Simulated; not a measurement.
## Competing spin states in Mn$_{3}$Si

```yaml
crystal:
  lattice:
    - [0.00000, 5.72200, 5.72200]
    - [2.86100, 0.00000, 2.86100]
    - [2.86100, 2.86100, 0.00000]
  atoms:
    - { symbol: Mn, position: [0.25000, 0.50000, 0.50000] }
    - { symbol: Mn, position: [0.12500, 0.25000, 0.25000] }
    - { symbol: Mn, position: [0.37500, 0.75000, 0.75000] }
    - { symbol: Si, position: [0.00000, 0.00000, 0.00000] }
    - { symbol: Mn, position: [0.75000, 0.50000, 0.50000] }
    - { symbol: Mn, position: [0.62500, 0.25000, 0.25000] }
    - { symbol: Mn, position: [0.87500, 0.75000, 0.75000] }
    - { symbol: Si, position: [0.50000, 0.00000, 0.00000] }
```

Method: PBE, PAW datasets, plane waves to 420 eV, 4×8×8 Γ-centred mesh, fermi-dirac occupations of width 0.050 eV. The atoms are fixed and numbered as listed; spin is collinear, without spin-orbit coupling.

Different starts of the self-consistent cycle ended in different solutions. Their moments in μB:

```tsv
state	Mn1	Mn2	Mn3	Mn5	Mn6	Mn7	other atoms together	size of the net moment a cell
A	2.31	-0.56	-0.56	-2.31	0.56	0.56	0.00	0.00
B	0.00	0.00	0.00	0.00	0.00	0.00	0.00	0.00
C	2.59	-0.83	-0.83	2.59	-0.83	-0.83	0.08	2.02
```

Site moments are taken in small spheres that don't touch (radius about 0.4 of the atom's shortest bond), so those of the magnetic atoms read low, and they needn't add up to the net moment. State B was run without spin polarisation.

Problem. Rank the states by energy at zero smearing.

Solution. State C (antiparallel, not compensated) is lowest; A (antiparallel, compensated) lies 11.7 meV above it, B (without moments) lies 148 meV above it, all counted an atom of the cell.

Problem. What does magnetism gain here?

Solution. 148 meV an atom of the cell, or 197 meV for each Mn atom, against state B, which has none. In a metal like this the level decides whether moments form at all, so this is no ordering energy.

Of 5 runs begun from atoms with typed moments, each in a different pattern, 2 ended in state C: one start isn't enough to call a state the ground state.

The cell is that of a Crystallography Open Database entry, unchanged but doubled along one cell vector so that moments can oppose.

Caveats: only orders that fit this cell and collinear spins were tried, so the true order may need a larger cell or canted moments; atoms and cell are not relaxed, and each state would relax in its own way; the k mesh is coarse, so differences of a few meV are uncertain where a state is a metal; at this level the entry's cell stands at -8 GPa (positive in compression); one start a pattern, so a lower state of the same pattern may exist.
